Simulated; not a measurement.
## Lu as a substitutional atom in several crystals

Calculated with a plane-wave PAW code (scalar-relativistic, PAW set soft_2), not measured. Atoms are relaxed in small periodic supercells at the host's cell. Formation energies are those of the neutral defect, with atoms from and to the elements' standard states and no corrections; they are left out where an element with a U changes, an open 4f shell is known to end too high at times, atoms moved far or the cell holds a carrier in a band. Distances are those to the atoms of the nearest element, out to 1.25 times the shortest (mean and range); atoms of other elements can lie among them. They are left out where the atom moved off its site or the cell is too small to hold the shell. Moments under 0.05 μB aren't shown.

```csv
host,gap of the host (eV),method,host atoms,formation energy (eV),"nearest element, host → defect (Å)",notes
"TiO2 (group 141), on Ti",2.1,PBE,30,–,6 O: 1.96 (1.95 to 2.00) → 2.14 (2.10 to 2.21),b f g
"TiO2 (group 141), on Ti",2.1,PBEsol,30,–,6 O: 1.95 (1.93 to 1.98) → 2.12 (2.08 to 2.19),b f g
"Ga2O3 (group 12), on Ga",2.0,PBE,40,-3.63,6 O: 2.03 (1.97 to 2.11) → 2.20 (2.12 to 2.27),d
"GaN (group 186), on Ga",1.9,PBEsol,36,-1.17,4 N: 1.95 → 2.12 (2.11 to 2.13),b
"SrTiO3 (group 221), on Ti",1.9,PBEsol,35,–,6 O: 1.95 → 2.08,b c f g h
"RbGdS2 (group 166), on Gd",1.7,PBE,16,0.24,6 S: 2.81 → 2.76,a b e
"GaN (group 186), on Ga",1.7,PBE,36,-1.26,4 N: 1.97 → 2.14 (2.14 to 2.16),b
"GaP (group 216), on Ga",1.6,PBE,32,-0.25,4 P: 2.38 → 2.60,b
```

Notes: a, Gd without a U keeps its half-filled shell, but its 4f levels lie too near the Fermi level; b, atoms kept the symmetry of the start, so a distorted state could lie lower; c, the moment set at the start was not kept; d, one start alone; e, open f or d shells may hold a state above the lowest; f, state may not be the lowest; g, the neutral cell holds a carrier in a band of the host; h, the odd electron ends without a moment, so a state with one unpaired electron may lie lower.

Among the PBE rows the formation energy rises in the order Ga2O3 (group 12), on Ga (-3.63), GaN (group 186), on Ga (-1.26), GaP (group 216), on Ga (-0.25), RbGdS2 (group 166), on Gd (0.24).

Caveats: small cells.

Run times: 37 of the runs behind this took 0.79 s to 2.8 min of wall time each (median 6.7 s), on 8 threads of Arm Neoverse V1 or Arm Neoverse V2. Of these: PBEsol cell relaxation (3 runs, 4 to 6 atoms), 2.5 to 11 s each; PBE single point (5 runs, 16 to 40 atoms), 3.7 to 6.7 s each; PBE cell relaxation (5 runs, 2 to 10 atoms), 1.2 to 33 s each; PBE relaxation (6 runs, 16 to 40 atoms), 19 s to 2.7 min each; PBE phonon run, 66 s; PBEsol relaxation (4 runs, 30 to 36 atoms), 24 s to 2.8 min each. This isn't a like-for-like benchmark. The machines were shared with other jobs. The program was a development build.
